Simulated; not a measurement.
Ni₃Sn: dependence on the functional

Method: plane-wave DFT with PAW. The atoms stay where they are, in a cell that isn't relaxed at these levels; pressure is positive in compression.

```cif
data_structure
_symmetry_space_group_name_H-M 'P 1'
_symmetry_Int_Tables_number 1
_cell_length_a 4.2285
_cell_length_b 4.2285
_cell_length_c 4.2285
_cell_angle_alpha 60.000
_cell_angle_beta 60.000
_cell_angle_gamma 60.000
_cell_volume 53.46
loop_
_atom_site_label
_atom_site_type_symbol
_atom_site_fract_x
_atom_site_fract_y
_atom_site_fract_z
_atom_site_occupancy
Ni1 Ni 0.50000 0.50000 0.50000 1
Ni2 Ni 0.25000 0.25000 0.25000 1
Ni3 Ni 0.75000 0.75000 0.75000 1
Sn1 Sn 0.00000 0.00000 0.00000 1
```

The occupation rule is Gaussian smearing, 0.1 eV. The spin treatment is unpolarised.

```
functional mesh cutoff (eV) gap on mesh (eV) P (GPa)
       PBE  12×12×12          420             metal     -3.3
       LDA  12×12×12          420             metal    -16.2
```

What do the runs give for PBEsol, r2SCAN?

They give:

| functional | mesh | cutoff (eV) | gap on mesh (eV) | P (GPa) |
| --- | --- | --- | --- | --- |
| PBEsol | 12×12×12 | 420 | metal | -10.8 |
| r2SCAN | 12×12×12 | 500 | metal | -9.4 |

Wall time of the runs with 4 atoms in the input: PBE single point, 8.7 s; LDA single point, 14 s; PBEsol single point, 15 s; r2SCAN single point, 49 s. They ran on one thread of Intel Xeon Platinum 8375C (Ice Lake) or Intel Xeon at 2.5 GHz (Skylake/Cascade Lake). Each time covers all that its run computed. The hosts were shared with other jobs. The program was a development build.
